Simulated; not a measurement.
# ¹⁷O NMR of the central transition in ZrO2

Cell: a Materials Project structure (computed, not necessarily an observed phase).

Space group Pnma (No. 62); a = 10.3739, b = 3.4749, c = 3.7929 Å.

| site | Wyckoff | site symmetry | x | y | z |
| --- | --- | --- | --- | --- | --- |
| Zr | 4c | .m. | 0.8807 | 0.7500 | 0.7499 |
| O5 | 4c | .m. | 0.2156 | 0.7500 | 0.4013 |
| O7 | 4c | .m. | 0.4735 | 0.7500 | 0.2599 |

One atom of each set is listed.

The numbers come from a DFT calculation (PBE, plane waves and PAW (field gradients read without the response of the frozen cores, which leaves them typically 4 to 6 % off), scalar-relativistic, 420 eV cutoff, Γ-centred 3×7×6 k-points, Fermi–Dirac smearing 0.02 eV).

¹⁷O has I = 5/2 and Q = -25.58 mb (Pyykkö 2018); at 21.1 T its Larmor frequency is ν₀ = 121.8 MHz. Only the quadrupole interaction is simulated: positions count from each site's isotropic chemical shift, and J coupling is left out, as are shift anisotropy and dipolar coupling, which fast spinning averages.

The O sites: O5 (4 atoms; 3 Zr at 2.08–2.16 Å; also 1 Zr at 3.01 Å); O7 (4 atoms; 4 Zr at 2.09–2.30 Å).

Fitted components of the simulated spectrum:

```json
{"component": "A", "|C_Q| (MHz)": "0.348", "η": "0.32"}
{"component": "B", "|C_Q| (MHz)": "1.61", "η": "0.82"}
```

(1) Which site most likely gives which component?

Answers

(1) By the calculation, A is O7, B is O5. Like point charges on the first shell alone (each adding as 1/d³) would give the same order.

Without spin–orbit coupling (the program notes it for Zr) the gradients can shift by some per cent, and by up to a factor of two, as the program warns.

Run time: the run behind this (12 atoms in its input) took 12 s (wall time) on one thread of AMD EPYC 9R14 (Zen 4), with a peak memory of 0.54 GiB. Command: `dft run input.yaml --threads 1 --pin off --max-ram 3072MiB --backend cpu --events-out ev --progress --plain --runs-dir out`. The host was shared with other jobs. The program was a development build.
